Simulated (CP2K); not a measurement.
A run of CP2K 2026.2 is set up as follows.

zro2_charges.inp

```
&GLOBAL
  PROJECT zro2_charges
  RUN_TYPE ENERGY_FORCE
  PRINT_LEVEL LOW
&END GLOBAL
&FORCE_EVAL
  METHOD QS
  STRESS_TENSOR ANALYTICAL
  &DFT
    BASIS_SET_FILE_NAME BASIS_MOLOPT_UZH
    POTENTIAL_FILE_NAME POTENTIAL_UZH
    &MGRID
      CUTOFF 850
      REL_CUTOFF 60
      NGRIDS 5
    &END MGRID
    &QS
      METHOD GPW
      EPS_DEFAULT 1.0E-9
    &END QS
    &KPOINTS
      SCHEME MONKHORST-PACK 4 4 4
      GAMMA_CENTERED T
      SYMMETRY T
      SYMMETRY_BACKEND SPGLIB
    &END KPOINTS
    &SCF
      SCF_GUESS ATOMIC
      EPS_SCF 1.0E-6
      MAX_SCF 100
      ADDED_MOS 42
      CHOLESKY OFF
      EPS_EIGVAL 1.0E-7
      &DIAGONALIZATION ON
        ALGORITHM STANDARD
      &END DIAGONALIZATION
      &MIXING ON
        METHOD BROYDEN_MIXING
        ALPHA 0.4
        BETA 1.5
        NBUFFER 8
      &END MIXING
      &SMEAR ON
        METHOD FERMI_DIRAC
        ELECTRONIC_TEMPERATURE [K] 580.226
      &END SMEAR
    &END SCF
    &XC
      &XC_FUNCTIONAL
        &GGA_X_PBE_SOL
        &END GGA_X_PBE_SOL
        &GGA_C_PBE_SOL
        &END GGA_C_PBE_SOL
      &END XC_FUNCTIONAL
    &END XC
    &PRINT
      &KPOINTS ON
      &END KPOINTS
      &MULLIKEN ON
      &END MULLIKEN
      &MO ON
        ENERGIES T
        OCCUPATION_NUMBERS T
        &EACH
          QS_SCF 0
        &END EACH
        ADD_LAST NUMERIC
      &END MO
      &LOWDIN ON
      &END LOWDIN
      &HIRSHFELD ON
        SHAPE_FUNCTION DENSITY
      &END HIRSHFELD
      &VORONOI ON
        VORONOI_RADII VDW
      &END VORONOI
      &E_DENSITY_CUBE ON
        STRIDE 2
      &END E_DENSITY_CUBE
      &V_HARTREE_CUBE ON
        STRIDE 2
      &END V_HARTREE_CUBE
      &ELF_CUBE ON
        STRIDE 2
      &END ELF_CUBE
    &END PRINT
  &END DFT
  &SUBSYS
    &CELL
      A 5.1487000000 0.0000000000 0.0000000000
      B 0.0000000000 5.2023000000 0.0000000000
      C -0.8477618041 0.0000000000 5.2551587544
      PERIODIC XYZ
    &END CELL
    &COORD
      SCALED
      Zr  0.2762000000 0.4603000000 0.7090000000
      Zr  0.7238000000 0.9603000000 0.7910000000
      Zr  0.7238000000 0.5397000000 0.2910000000
      Zr  0.2762000000 0.0397000000 0.2090000000
      O   0.0694000000 0.1685000000 0.8463000000
      O   0.9306000000 0.6685000000 0.6537000000
      O   0.9306000000 0.8315000000 0.1537000000
      O   0.0694000000 0.3315000000 0.3463000000
      O   0.4490000000 0.7441000000 0.9792000000
      O   0.5510000000 0.2441000000 0.5208000000
      O   0.5510000000 0.2559000000 0.0208000000
      O   0.4490000000 0.7559000000 0.4792000000
    &END COORD
    &KIND Zr
      BASIS_SET DZVP-MOLOPT-PBE-GTH-q12
      POTENTIAL GTH-PBE-q12
    &END KIND
    &KIND O
      BASIS_SET DZVP-MOLOPT-PBE-GTH-q6
      POTENTIAL GTH-PBE-q6
    &END KIND
    &PRINT
      &ATOMIC_COORDINATES ON
      &END ATOMIC_COORDINATES
      &CELL ON
      &END CELL
    &END PRINT
  &END SUBSYS
  &PRINT
    &FORCES ON
    &END FORCES
    &STRESS_TENSOR ON
    &END STRESS_TENSOR
  &END PRINT
&END FORCE_EVAL
```

Potentials or basis: POTENTIAL_UZH Zr GTH-PBE-q12, O GTH-PBE-q6; DZVP-MOLOPT-PBE-GTH basis.

Launch:

```console
$ OMP_NUM_THREADS=1 cp2k.psmp -i zro2_charges.inp -o zro2_charges.out
```

Task: Estimate the Mulliken charges.

Result: Zr +1.47; O -0.68, -0.79 e.

Task: What does it give for the Hirshfeld charges?

Result: Zr +0.61; O -0.31, -0.30 e.

Task: Estimate the largest force.

Result: 0.160 eV/Å.

Task: What does it give for the Voronoi charges?

Result: Zr +0.41; O -0.18, -0.22 e.

Task: What does it give for the band gap on the k mesh?

Result: 3.58 eV, indirect (least direct gap 3.66 eV).

Forces on the atoms (eV/Å):
```
Zr   0.039 -0.100  0.118
Zr  -0.039 -0.100 -0.118
Zr  -0.039  0.100 -0.118
Zr   0.039  0.100  0.118
O   -0.019 -0.035 -0.065
O    0.019 -0.035  0.065
O    0.019  0.035  0.065
O   -0.019  0.035 -0.065
O    0.002 -0.092  0.005
O   -0.002 -0.092 -0.005
O   -0.002  0.092 -0.005
O    0.002  0.092  0.005
```

Caveat: the potentials were made for another functional, which shifts forces and pressure; the basis of atomic orbitals isn't converged, which shifts pressures, moduli and gaps.

**The experiment to reproduce.**

From “The Role of Oxygen Vacancies in Phase Transition and the Optical Absorption Properties within Nanocrystalline ZrO2”, 2024, pmc:11173411, for a bulk crystal of ZrO2: band gap 5.83 eV (direct).

Measured direct gap of ZrO2: 5.83 eV (direct; quoted in “The Role of Oxygen Vacancies in Phase Transition and the Optical Absorption Properties within Nanocrystalline ZrO2”, 2024, pmc:11173411). This calculation gives 3.66 eV (-2.17 eV). Spin-orbit coupling on Zr is left out. The value is that of PBEsol in an atomic basis (POTENTIAL_UZH Zr GTH-PBE-q12, O GTH-PBE-q6; DZVP-MOLOPT-PBE-GTH basis), whose error adds to the functional's, on a finite k mesh, which can miss the band edges, without temperature or zero-point motion. Semilocal functionals fall short of measured gaps as a rule.

The CP2K run behind this (12 atoms in its input) needed 3 min of wall time on one thread of Arm Neoverse V2. The host was shared with other jobs, which can slow a run.
